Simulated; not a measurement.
**RuB2 (B2Ru-type): a single-point run**

The task is a single-point run on RuB2 (B2Ru-type). The structure is shown as the input types it.

Computed with an electronic-structure code (DFT r2SCAN, scalar-relativistic, plane waves, PAW, unless a step's input says otherwise).

1 further run of the same task is left out (it didn't finish). Runs told in other sessions of the task aren't counted.

### 1 The system as given

It takes space group Pmmn (No. 59, orthorhombic). Conventional cell: a = 2.868 Å, b = 4.644 Å, c = 4.038 Å, α = 90.00°, β = 90.00°, γ = 90.00°. B (site symmetry m) is surrounded by 3 B at 1.82 to 1.88 Å and 4 Ru at 2.16 to 2.27 Å. Ru (site symmetry mm2) has 8 B at 2.16 to 2.27 Å in its first shell of neighbours.

Structure file:

```cif
data_structure
_symmetry_space_group_name_H-M 'Pmmn:1'
_symmetry_Int_Tables_number 59
_cell_length_a 2.8677
_cell_length_b 4.6439
_cell_length_c 4.0382
_cell_angle_alpha 90.000
_cell_angle_beta 90.000
_cell_angle_gamma 90.000
_cell_volume 53.78
loop_
_atom_site_label
_atom_site_type_symbol
_atom_site_symmetry_multiplicity
_atom_site_Wyckoff_symbol
_atom_site_fract_x
_atom_site_fract_y
_atom_site_fract_z
_atom_site_occupancy
B1 B 4 e 0.00000 0.80437 0.36238 1
Ru1 Ru 2 a 0.00000 0.00000 0.84649 1
```

### 2 Running it

input.yaml reads:

```yaml
crystal:
  lattice:
    - [2.8677124096, 0.0, 0.0]
    - [0.0, 4.6438557951, 0.0]
    - [0.0, 0.0, 4.0382166839]
  atoms:
    - { symbol: B, position: [0.0, 0.8043716385, 0.3623765787] }
    - { symbol: B, position: [0.0, 0.1956283615, 0.3623765787] }
    - { symbol: B, position: [0.5, 0.3043716385, 0.6376234213] }
    - { symbol: B, position: [0.5, 0.6956283615, 0.6376234213] }
    - { symbol: Ru, position: [0.0, 0.0, 0.8464944237] }
    - { symbol: Ru, position: [0.5, 0.5, 0.1535055763] }
basis:
  ecutwfc: 500
  ecutrho_ratio: 4
kpoints:
  mp_grid: { grid: [10, 6, 8] }
hamiltonian:
  xc: r2scan
scf:
  occupations: { method: gaussian, width: 1.0 }
  max_iter: 75
output:
  forces: true
  stress: true
```

Run with:

```
> dft run input.yaml --threads 4 --pin off --max-ram 7168MiB --backend cpu --events-out ev --progress --plain --runs-dir out
```

Output:

```text
Warning: RAYON_NUM_THREADS=4 ignored (pool sized by the plan → 4); use --threads N
band count auto-derived: 30 (N_el = 44.0; filled up to band 22; 28 by the electrons, moments and atoms)
Engine: dft, aarch64-unknown-linux-gnu
Pseudopotentials: kind: paw
Pseudopotential: B, paw, valence charge 3, recommended cutoff 500 eV (meta_gga), B.paw
Pseudopotential: Ru, paw, valence charge 16, recommended cutoff 500 eV (meta_gga), Ru.paw
Functional definition: r2SCAN
  parameter k0 = 0.174
  parameter k1 = 0.065
  parameter a1 = 4.9479
  exchange = r2scan_x(k0 = k0, k1 = k1, a1 = a1)
  correlation = r2scan_c
Crystal: 6 atoms, lattice volume = 53.778 Å³
Basis set: ecut = 500 eV, 1365 PW (Γ), exchange–correlation on 96×144×120 points (64 copies of the dense FFT grid, shifted against one another)
Bands: 30, of which v1, the nominal top of the filled ones, is band 22 counted from 1 (21 counted from 0)
Symmetry: 8 space group operations
Space group: Pmmn (ITA 59), of the structure as read, at distance tolerance 3.8e-5 Å
k-points: 120 of 480
Non-local potential: B, projectors of the file, l = 0: 2, l = 1: 2, l = 2: 1
Non-local potential: Ru, projectors of the file, l = 0: 3, l = 1: 2, l = 2: 2, l = 3: 1
PAW form: soft (Blöchl's): semilocal exchange-correlation on the pseudo side does not see the compensation charge
PAW frozen core: B, regenerated for the run's functional (the file was generated under x = pbe(κ = 0.804, μ = 0.2195149727645171), c = pbe(β = 0.06672455060314922))
PAW frozen core: Ru, regenerated for the run's functional (the file was generated under x = pbe(κ = 0.804, μ = 0.2195149727645171), c = pbe(β = 0.06672455060314922))
PAW one-centre angular grid: B, 302 points (default); XC on 160 Gauss nodes
PAW one-centre angular grid: Ru, 590 points (default); XC on 160 Gauss nodes
Initial density: superposition of atomic densities (neutral atoms: chi_scale 0, normalization atom), corrected by the library's trained network
Initial wavefunctions: pseudopotential atomic-orbital guess
Functional: x = r2scan, c = r2scan; τ floored in thin density (d = 2e-4 eV/Å³)
SCF iter   1: F=—  HF=-12409.727743 eV  |F-HF|=—  |Δ(HF+E_count)|=         —  Δρ=9.41e-3  dr2=3.34e-2  dr2_τ=4.31e-1  ethr=1.77e-3  ⟨swp⟩=4.9  Hψ=14363  notcnv=0
preconditioner: auto → Kerker (q_TF=auto, 2.639 Å⁻¹)  [metal: Δε(μ)=0.007 eV  Ē_g=9.982 eV  σ=1.000 eV  W_gap=0.00  n_scr=14 (ndim 8)  ℏωp=26.8 eV  f_vac=0.000  D(μ)=1.55/eV (n_scr^D=10)]
SCF iter   2: F=—  HF=-12409.849364 eV  |F-HF|=—  |Δ(HF+E_count)|=   1.22e-1  Δρ=5.86e-3  dr2=7.76e-3  dr2_τ=8.66e-4  ethr=7.59e-5  ⟨swp⟩=2.0  Hψ=6233  notcnv=0
SCF iter   3: F=—  HF=-12409.851145 eV  |F-HF|=—  |Δ(HF+E_count)|=   1.78e-3  Δρ=1.49e-3  dr2=9.41e-4  dr2_τ=1.84e-4  ethr=1.76e-5  ⟨swp⟩=2.8  Hψ=6512  notcnv=0
SCF iter   4: F=—  HF=-12409.851306 eV  |F-HF|=—  |Δ(HF+E_count)|=   1.61e-4  Δρ=3.23e-4  dr2=4.57e-5  dr2_τ=2.98e-6  ethr=2.14e-6  ⟨swp⟩=2.7  Hψ=5451  notcnv=0
SCF iter   5: F=—  HF=-12409.851326 eV  |F-HF|=—  |Δ(HF+E_count)|=   2.00e-5  Δρ=1.09e-4  dr2=7.00e-6  dr2_τ=2.84e-7  ethr=1.04e-7  ⟨swp⟩=2.5  Hψ=6154  notcnv=0
SCF iter   6: F=—  HF=-12409.851330 eV  |F-HF|=—  |Δ(HF+E_count)|=   3.77e-6  Δρ=2.83e-5  dr2=4.53e-7  dr2_τ=3.43e-8  ethr=1.59e-8  ⟨swp⟩=2.0  Hψ=5284  notcnv=0
SCF iter   7: F=-12409.851330 eV  HF=-12409.851330 eV  |F-HF|=4.45e-9  |Δ(HF+E_count)|=   1.32e-7  Δρ=6.77e-6  dr2=2.08e-8  dr2_τ=1.59e-9  ethr=2.27e-10  ⟨swp⟩=5.0  Hψ=13443  notcnv=0
SCF 1 converged in 7 iterations: F = -12409.851330 eV  dr2 = 2.08e-8
SCF converged after 7 iterations
Free energy (F): -12409.851330 eV
Harris-Foulkes:  -12409.851330 eV  (|F-HF|=4.45e-9)
Internal energy: -12409.070771 eV  (E = F + TS)
E sigma→0 (E₀):  -12409.461050 eV
Entropy (-TS):   -0.780559 eV (-130.093 meV/atom)
Fermi energy:    17.503820 eV
--- Per-component energies (eV) ---
  E_band       = -225.591319
  E_kinetic    = 1223.885851
  E_local      = -3400.021063  (includes V_loc(G=0)·N_el)
  E_nonlocal   = 729.547283
  E_hartree    = 1172.014987
  E_xc         = -495.638677
  E_vxc        = -701.319068  (∫ρ·V_xc dr)
  E_paw        = -7277.607005  (= ΣΔE_a)
  E_vpaw       = -467.233257  (= ΣTr[D̂ρ^β])
  E_aug_tail   = 0.000166  (compensation charges beyond the density's cutoff)
  E_vtau       = 45.525352  (kinetic-family band-sum trace: ∫τ·v_τ [+ j·A + Jᵃ·Aᵃ] dr)
  E_ewald      = -4360.556633
  E_core_change = -0.695679  (= ΣΔE_core)
  E_smearing   = -0.780559  (= −TS)
  E_closure    = -0.000000  (closes the sum)
  Σ components = -12409.851330   (vs F -12409.851330, Δ=0.00e0)
--- Forces (eV/Å), atoms counted from 1 ---
  atom   1  B      0.00000000     0.05476562     0.09142469
  atom   2  B      0.00000000    -0.05476562     0.09142469
  atom   3  B     -0.00000000     0.05476562    -0.09142469
  atom   4  B      0.00000000    -0.05476562    -0.09142469
  atom   5  Ru     0.00000000     0.00000000     0.34001276
  atom   6  Ru     0.00000000     0.00000000    -0.34001276
  max |Σ_I F_I| component: 5.55e-17 eV/Å
--- Stress (GPa, compression-positive) ---
        2.147543       0.000000       0.000000
        0.000000       0.148048       0.000000
        0.000000       0.000000       2.105710
  P = ⅓ Tr σ = 1.4671 GPa (14.671 kbar)
```

It took 5.3 s on 4 threads of Arm Neoverse V2, shared host; peak memory 0.57 GiB.

### 3 Checking the result

The program finished normally. That alone doesn't make the input a sound one.

Look at the input: scf.occupations.width is 1.0. Occupations are smeared over electronvolts, wider than many features of the bands.

To check: set scf.occupations.width to 0.05.

### 4 A check with that setting changed

Other changes include scf.max_iter, kpoints.band_path, scf.n_extra_bands, output requests.

Edit input.yaml of step 2 so:

```diff
@@ -17,2 +17,9 @@
   mp_grid: { grid: [10, 6, 8] }
+  band_path:
+    path:
+      - [[0.0, 0.0, 0.0], [0.5, 0.0, 0.0], [0.5, 0.5, 0.0], [0.0, 0.5, 0.0], [0.0, 0.0, 0.0], [0.0, 0.0, 0.5], [0.5, 0.0, 0.5], [0.5, 0.5, 0.5], [0.0, 0.5, 0.5], [0.0, 0.0, 0.5]]
+      - [[0.5, 0.0, 0.0], [0.5, 0.0, 0.5]]
+      - [[0.0, 0.5, 0.0], [0.0, 0.5, 0.5]]
+      - [[0.5, 0.5, 0.0], [0.5, 0.5, 0.5]]
+    npoints: 14
 hamiltonian:
@@ -20,4 +27,4 @@
 scf:
-  occupations: { method: gaussian, width: 1.0 }
-  max_iter: 75
+  occupations: { method: gaussian, width: 0.05 }
+  n_extra_bands: 19
 output:
@@ -25 +32,9 @@
   stress: true
+  eigenvalues: true
+  populations: true
+  dos: { projected: true, de: 0.02, nscf_kmesh: { grid: [15, 9, 12] } }
+  bader: true
+  write_density: true
+  write_potential: true
+  elf: true
+  volumetric_format: npy
```

Run with:

```
> dft run input.yaml --threads 4 --pin off --max-ram 7168MiB --backend cpu --events-out ev --progress --plain --runs-dir out
```

From the output:

```text
[...]
Basis set: ecut = 500 eV, 1365 PW (Γ), exchange–correlation on 96×144×120 points (64 copies of the dense FFT grid, shifted against one another)
[...]
k-points: 120 of 480
[...]
SCF iter   1: F=—  HF=-12409.380359 eV  |F-HF|=—  |Δ(HF+E_count)|=         —  Δρ=1.22e-2  dr2=6.46e-2  dr2_τ=4.26e-1  ethr=1.77e-3  ⟨swp⟩=5.9  Hψ=22326  notcnv=0  defer=310
preconditioner: auto → Kerker (q_TF=auto, 2.639 Å⁻¹)  [metal: Δε(μ)=0.021 eV  Ē_g=15.509 eV  σ=0.050 eV  W_gap=0.23  n_scr=14 (ndim 8)  ℏωp=26.8 eV  f_vac=0.000  D(μ)=1.23/eV (n_scr^D=4)]
SCF iter   2: F=—  HF=-12409.496360 eV  |F-HF|=—  |Δ(HF+E_count)|=   1.16e-1  Δρ=6.92e-3  dr2=1.13e-2  dr2_τ=1.44e-3  ethr=1.47e-4  ⟨swp⟩=2.0  Hψ=8265  notcnv=0  defer=1575
[...]
SCF iter   6: F=—  HF=-12409.497585 eV  |F-HF|=—  |Δ(HF+E_count)|=   2.34e-6  Δρ=2.22e-5  dr2=1.92e-7  dr2_τ=3.69e-8  ethr=1.40e-8  ⟨swp⟩=2.0  Hψ=4906  notcnv=0  defer=1575
SCF iter   7: F=-12409.497585 eV  HF=-12409.497585 eV  |F-HF|=5.55e-9  |Δ(HF+E_count)|=   9.40e-8  Δρ=6.86e-6  dr2=2.22e-8  dr2_τ=1.50e-9  ethr=2.27e-10  ⟨swp⟩=14.3  Hψ=36276  notcnv=0
[...]
SCF converged after 7 iterations
Free energy (F): -12409.497585 eV
[...]
E sigma→0 (E₀):  -12409.496529 eV
[...]
Fermi energy:    17.721570 eV
[...]
  P = ⅓ Tr σ = -0.0067 GPa (-0.067 kbar)
[...]
```

Run time: 32 s. Hardware: 4 threads of Arm Neoverse V2, shared host; peak memory 0.77 GiB.

Density in a lattice plane of the grid's cell (edges 4.64 and 4.04 Å, at 0.000 of the third edge), which holds B and Ru.

Ten even steps from '0' (0.08 e/Å³) to '9' (9.92 e/Å³):
```
775310000000000000001357
997410000000000000001479
998520000000000000002589
986310000000000000001368
653200000000000000000235
221000000000000000000012
000000000000000000000000
000000000000000000000000
000000000000000000000000
000000000000000000000000
000000000000000000000000
000000000000000000000000
000000000000000000000000
000000000000000000000000
000000000000000000000000
000000000000000000000000
110000000000000000000001
432100000000000000000123
```
Columns run along the first of these edges and rows up along the second, over one cell in 24 and 18 even steps from the bottom left corner. Atoms in the plane (fractional): B at (0.80, 0.36), B at (0.20, 0.36), Ru at (0.00, 0.85).

ELF in the same plane.

Values, 10 rows by 12 columns:
```
0.37 0.66 0.54 0.22 0.19 0.15 0.14 0.15 0.19 0.22 0.54 0.66
0.33 0.64 0.52 0.23 0.19 0.10 0.06 0.10 0.19 0.23 0.52 0.64
0.62 0.49 0.26 0.30 0.24 0.07 0.03 0.07 0.24 0.30 0.26 0.49
0.27 0.29 0.46 0.54 0.34 0.09 0.03 0.09 0.34 0.54 0.46 0.29
0.61 0.64 0.53 0.47 0.41 0.17 0.06 0.17 0.41 0.47 0.53 0.64
0.82 0.60 0.03 0.06 0.44 0.34 0.17 0.34 0.44 0.06 0.03 0.60
0.86 0.69 0.10 0.20 0.62 0.45 0.27 0.45 0.62 0.20 0.10 0.69
0.70 0.73 0.66 0.67 0.63 0.40 0.30 0.40 0.63 0.67 0.66 0.73
0.26 0.27 0.41 0.53 0.43 0.32 0.31 0.32 0.43 0.53 0.41 0.27
0.62 0.51 0.23 0.23 0.26 0.23 0.25 0.23 0.26 0.23 0.23 0.51
```
Columns run along the first of these edges and rows up along the second, over one cell in 12 and 10 even steps from the bottom left corner. Atoms in the plane (fractional): B at (0.80, 0.36), B at (0.20, 0.36), Ru at (0.00, 0.85).

Both are smooth fields of the valence electrons: close to the nuclei they are not physical.

Outside the cores ELF peaks at 0.86 on the B–B line, 0.9 Å from B; 0.69 beside B, off the lines to its neighbours, 0.7 Å from B.

| run | ending | energy change | pressure (GPa) | gap (eV) | force (eV/Å) | cycles | time |
| --- | --- | --- | --- | --- | --- | --- | --- |
| first try | converged | +5.9 meV/atom (σ→0) | 1.5 | 0.00 | 0.34 | 7 | 5.3 s |
| second try | converged | 0 | 0.0 | 0.00 | 0.00 | 7 | 32 s |

### 5 What came out

| quantity | value |
| --- | --- |
| first try | converged, 7 SCF cycles |
| fault in the input | smearing far too wide |
| second try | converged, 7 SCF cycles |
| energy (zero set by the potentials) | -12409.4976 eV |
| pressure | -0.01 GPa |
| gap on the mesh | none (metal on this mesh) |
| largest force | 0.005 eV/Å |

**Reading.** Both runs converge, but the first lies +5.9 meV/atom from the second (σ→0 energies, a poor extrapolation at such a width); in the second, the pressure goes from 1.5 to 0.0 GPa, the largest force goes from 0.34 to 0.00 eV/Å. The second, on usual settings, is the one to trust of the two, though its own convergence isn't tested here. The largest force in the second run is 0.005 eV/Å, so the atoms are close to their relaxed places. The reference has no spin polarisation; with Ru present, a magnetic state may lie lower.
